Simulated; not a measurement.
Telling polymorphs of Li3CuS2 apart by 33S

The numbers come from a DFT calculation (PBE, plane waves and PAW, scalar-relativistic, 420 eV cutoff). Q(33S) = -69.40 mb, I = 3/2. The cells come from the Materials Project (computed, not necessarily observed phases), with the atoms as given. Spin–orbit coupling is left out.

Question: Rank the structures by their largest 33S |C_Q|, smallest first.
A. I4_132, 24 atoms in the cell run; S site: 1 Cu at 2.14 Å, 6 Li at 2.49–2.65 Å
B. P2_1/c, 24 atoms in the cell run; S sites: (1) 1 Cu at 2.15 Å, 5 Li at 2.38–2.47 Å. (2) 1 Cu at 2.16 Å, 6 Li at 2.48–2.59 Å.
C. Pbcn, 24 atoms in the cell run; S site: 2 Cu at 2.37–2.41 Å, 7 Li at 2.38–2.86 Å

Answer: A (5.31 MHz), C (7.85 MHz), B (9.33 MHz).

Cost: 3 timed runs behind this (inputs of 24 atoms) needed 26 s to 2.8 min of wall time each, on one thread of Arm Neoverse V1 or Intel Xeon 6975P-C (Granite Rapids). The hosts were shared with other jobs. The program was a development build.
